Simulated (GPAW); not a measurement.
Crystal: TiClO.

```xyz
6
Lattice="3.3800 0.0000 0.0000 0.0000 3.7900 0.0000 0.0000 0.0000 8.0300" Properties=species:S:1:pos:R:3 pbc="T T T"
Ti    1.6900    0.0000    7.0503
Ti    0.0000    1.8950    0.9797
Cl    0.0000    0.0000    5.4604
Cl    1.6900    1.8950    2.5696
O     0.0000    0.0000    0.5220
O     1.6900    1.8950    7.5080
```

Program: GPAW 26.7.0. Alike in all runs: no spin polarisation; cell as given; smearing fermi-dirac 0.05 eV.

Order these runs on this cell by their pressure, lowest first.
A. level LDA; potentials or basis the program's PAW data sets (release 1.2.1) made for this functional, pw; k mesh 6 × 6 × 3; cutoff (eV) 600; maxiter 120; convergence default; mesh quality not flagged
B. level LDA; potentials or basis the program's PAW data sets (release 1.2.1) made for this functional, pw; k mesh 5 × 5 × 3; cutoff (eV) 800; maxiter 150; band path GXSYGZURTZ,YT,UX,SR; band points 100; mesh quality coarse
C. level r2SCAN; potentials or basis GPAW PAW data sets (gpaw-data 1.2.1), pw; k mesh 6 × 6 × 3; cutoff (eV) 650; maxiter 120; convergence default; mesh quality not flagged

A (-7.0 GPa), B (-4.9 GPa), C (-0.4 GPa).

Caveats: some runs use coarse meshes; the cutoff is short for stress and forces, so pressures can be off by a GPa or more (some runs); the PAW data sets were made with another functional, which shifts forces and pressure a little (some runs).

Not every run made on this cell is shown here.

Wall time of the runs with 6 atoms in the input: LDA single point, 97 s on one thread of Arm Neoverse V2; r2SCAN single point, 2.5 min on one thread of AMD EPYC 9R45 (Zen 5); LDA band structure, 7 min on one thread of Arm Neoverse V2. This isn't a like-for-like benchmark. The hosts were shared with other jobs.
